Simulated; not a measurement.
SiS2 (I-42d)

These are results of DFT PBE, scalar-relativistic, plane waves, PAW, not measurements.

Settings: cutoff 420 eV, Γ-centred mesh 6×6×6 on the computed 6-atom cell, Gaussian smearing of 0.02 eV; no spin polarisation.

The structure is relaxed at this level of theory with its symmetry kept, and needn't be the ground state of this composition.

Space group I-42d (No. 122). a = 5.646 Å, b = 5.646 Å, c = 8.726 Å, α = 90.00°, β = 90.00°, γ = 90.00°
```json
{"atom": "Si", "site": "4a", "symmetry": "-4..", "x": "0.0000", "y": "0.0000", "z": "0.0000"}
{"atom": "S", "site": "8d", "symmetry": ".2.", "x": "0.2139", "y": "0.2500", "z": "0.1250"}
```

| Quantity | Value |
| --- | --- |
| Space group | I-42d (No. 122) |
| Volume per atom | 23.18 Å³ |
| Formation energy from the elements' standard states (uncorrected) | -0.631 eV/atom |
| Kohn–Sham band gap | 3.29 eV |

Another cell of SiS2 relaxed alike, in Ibam, lies 51 meV/atom lower, so this cell isn't the stable form at this level.

It was relaxed from a cell as deposited in COD. Kohn–Sham gaps at this level usually fall short of measured ones.

Wall-clock times with 6 atoms in the input, where recorded: PBE single point, 27 s on one thread of Intel Xeon Platinum 8488C (Sapphire Rapids); PBE cell relaxation (2 runs), 23 to 63 s each on one thread of Arm Neoverse V1. Each time covers all that its run computed. The hosts were shared, so the times are rough. The program was a development build.
